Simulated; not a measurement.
## Relaxing La2Sb

**What was measured.** A cell as deposited of tetragonal La2Sb (space group I4/mmm), temperature not stated, from the Crystallography Open Database (1980), has a, c = 4.629, 18.098 Å and 32.32 Å³/atom.

Computed with an electronic-structure code (plane waves, PAW, 420 eV cutoff): PBE, scalar-relativistic, no spin polarisation, 8×8×8 k-mesh, Gaussian smearing of 0.05 eV. The datasets are the program's generated set soft_2.

The chain of runs began from a cell as deposited in COD, expanded in volume.

The start, 1 % over the database's volume:

```cif
data_structure
_symmetry_space_group_name_H-M 'P 1'
_symmetry_Int_Tables_number 1
_cell_length_a 9.6548
_cell_length_b 9.6548
_cell_length_c 9.6548
_cell_angle_alpha 152.165
_cell_angle_beta 152.165
_cell_angle_gamma 39.772
_cell_volume 195.84
loop_
_atom_site_label
_atom_site_type_symbol
_atom_site_fract_x
_atom_site_fract_y
_atom_site_fract_z
_atom_site_occupancy
La1 La 0.50000 0.00000 0.50000 1
La2 La 0.00000 0.50000 0.50000 1
La3 La 0.32030 0.32030 0.00000 1
La4 La 0.67970 0.67970 0.00000 1
Sb1 Sb 0.13770 0.13770 0.00000 1
Sb2 Sb 0.86230 0.86230 0.00000 1
```

The steps in volume:

```
run  level  k-mesh                    kind  V (Å³/atom)  P (GPa)  E − E(final) (meV/atom)  gap on the mesh (eV)
  1    PBE   8×8×8  cell and atoms relaxed        32.98      0.0                      0.0                 metal
```

The final structure (symmetry read at 0.01 Å). It takes space group I4/mmm (No. 139, tetragonal). Conventional cell: a = 4.661 Å, b = 4.661 Å, c = 18.221 Å, α = 90.00°, β = 90.00°, γ = 90.00°. La (site symmetry mmm) is surrounded by 4 La at 3.30 Å and 4 Sb at 3.43 Å. La (site symmetry 4mm) is surrounded by 5 Sb at 3.34 to 3.38 Å. Around Sb (site symmetry 4mm) lie 9 La at 3.34 to 3.43 Å. (Shells end 15 % past the nearest neighbour.)

At the final geometry the gap, band path included, is zero (metallic). The equation of state gives B0 = 51 GPa and B0′ = 4.2. Against the elements' standard states, run alike and uncorrected, the formation energy is -0.91 eV/atom. The runs in the table took roughly 7 core-minutes.

**What lies behind the numbers.**

A formal count (La³⁺, Sb³⁻) leaves 3 electrons a formula unit beyond the anions' closed shells. They go into the bands above the anion p states, which fits the metal found.

**Comparison.** The computed cell (4.661, 18.221 Å, 32.98 Å³/atom) differs from the database's by +2.1 % in volume, about +0.7 % in length. PBE usually overestimates volumes by a few per cent.

For elements this heavy, spin–orbit coupling would shift levels and gaps; it isn't included here.

Hardware used for the timed runs behind this: 4 threads of AMD EPYC (Zen 3). The hosts were shared, and the program was a development build.
